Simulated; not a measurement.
**CaPb₃: frozen-core PAW against all-electron methods**

```
Ca Pb
1.0
     4.84209    0.00000    0.00000
     0.00000    4.84209    0.00000
     0.00000    0.00000    4.89100
Ca Pb
1 3
Direct
  0.00000 0.00000 0.00000
  0.00000 0.50000 0.50000
  0.50000 0.00000 0.50000
  0.50000 0.50000 0.00000
```

Atoms are numbered in the order listed.

The cell is COD entry 5910096, as deposited and not checked against the literature; nothing was relaxed. It is an old determination, and later ones may differ. The listed cell was then made from it by scaling, straining or moving an atom.

Spin–orbit coupling is left out, though it moves levels of the heavy atoms by tenths of an eV or more.

All numbers are computed: DFT, LDA, PAW with the program's default frozen-core files, scalar-relativistic; DFT, LDA, all-electron LAPW, scalar-relativistic.

For PAW: a Γ-centred 7×7×7 k mesh, Fermi–Dirac smearing of 0.03 eV, cutoff 420 eV, no spin polarisation; the PAW files were made with PBE, and the program remakes their frozen cores for this functional. LAPW targets a basis error of 1 meV/atom. The runs share mesh, smearing and spin set-up. Plane-wave (PAW) pressures include the program's estimate of the Pulay term.

Stress and pressure are positive in compression.

The change that made this cell: equal xx and yy strain of -1 %.

PAW results:

| quantity | PAW |
| --- | --- |
| pressure (GPa) | -1.62 |
| stress xx (GPa) | -1.55 |
| stress zz (GPa) | -1.76 |

Problem. What does LAPW (all electrons) give for the same quantities?

Solution. 
```json
{"quantity": "pressure (GPa)", "LAPW": "-1.62"}
{"quantity": "stress xx (GPa)", "LAPW": "-1.55"}
{"quantity": "stress zz (GPa)", "LAPW": "-1.76"}
```

Of two timed runs behind this (inputs of 4 atoms), the shorter needed 17 s of wall time and the longer 1.7 min, on one thread of Arm Neoverse V1. Launch command: `dft run input.yaml --threads 1 --pin off --max-ram 4096MiB --backend cpu --events-out ev --progress --plain --runs-dir out`. The hosts were shared, so the times are rough. The program was a development build.
